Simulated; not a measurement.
The system is BiBrO.

```xyz
6
Lattice="3.9160 0.0000 0.0000 0.0000 3.9160 0.0000 0.0000 0.0000 8.0770" Properties=species:S:1:pos:R:3 pbc="T T T"
Bi    1.9580    0.0000    6.8331
Bi    0.0000    1.9580    1.2439
Br    1.9580    0.0000    2.8027
Br    0.0000    1.9580    5.2743
O     1.9580    1.9580    0.0000
O     0.0000    0.0000    0.0000
```

Base run:

| Property | Result |
| --- | --- |
| Program | unnamed code |
| Functional | RPBE |
| Potentials or basis | built-in PAW |
| Cutoff | 420 eV (not typed: the program's choice for these potentials) |
| k mesh | 7 × 7 × 4 |
| Occupations | fermi-dirac, width 0.05 eV |
| Spin | no spin polarisation |

Its results: band gap on the k mesh 2.26 eV, indirect (least direct gap 2.47 eV); pressure 6.5 GPa; largest force 0.533 eV/Å.

Question: After a change of settings the same cell gave: band gap on the k mesh 2.56 eV, indirect (least direct gap 2.76 eV); pressure 1.5 GPa; largest force 0.090 eV/Å. Which change was it?
A. functional from RPBE to revPBE
B. functional from RPBE to PBE; occupations from fermi-dirac, width 0.05 eV to gaussian, width 0.012 eV
C. functional from RPBE to r2SCAN; cutoff from 420 eV (not typed: the program's choice for these potentials) to 500 eV (not typed: the program's choice for these potentials)
D. functional from RPBE to BLYP

Answer: C.

r2SCAN gives the wider gap, since meta-GGAs in the generalised Kohn-Sham scheme recover part of the derivative discontinuity.

Caveats: spin-orbit coupling is left out, which as a rule narrows the gap of such compounds by several tenths of an eV; the PAW data sets come from PBE, with cores solved anew for the run's functional, which leaves a small shift of forces and pressure.

Wall time of the runs with 6 atoms in the input: PBE single point, 2 s; BLYP band structure, 6.4 s; RPBE band structure, 8 s; revPBE band structure, 8.7 s; r2SCAN band structure, 12 s. They ran on 2 threads of Intel Xeon 6975P-C (Granite Rapids). Launch command: `dft run input.yaml --threads 2 --pin off --max-ram 5632MiB --backend cpu --events-out ev --progress --plain --runs-dir out`. This isn't a like-for-like benchmark. The hosts were shared, so the times are rough. The program was a development build.
